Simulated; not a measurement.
TaRu:

```
Ta Ru
1.0
     3.05300    0.00000    0.00000
     0.00000    3.05300    0.00000
     0.00000    0.00000    3.38900
Ta Ru
1 1
Direct
  0.50000 0.50000 0.50000
  0.00000 0.00000 0.00000
```

Base run:

- Program: an electronic-structure code
- Functional: PBEsol
- Potentials or basis: all-electron LAPW, scalar-relativistic
- Cutoff: 274 eV (chosen from the basis error)
- Basis error allowed: 0.001 eV/atom
- k mesh: 9 × 9 × 8
- Occupations: fermi-dirac, width 0.05 eV
- Spin: no spin polarisation

Its results: pressure -5.0 GPa.

The run is repeated on the same cell with these changes: functional from PBEsol to PBE. What comes out?

Pressure 3.4 GPa.

PBE binds less tightly than PBEsol, so the same cell stands under more pressure.

Of two timed runs behind this (inputs of 2 atoms), the shorter needed 44 s of wall time and the longer 46 s, on one thread of AMD EPYC 7R43 (Zen 3). The hosts were shared, and the program was a development build.
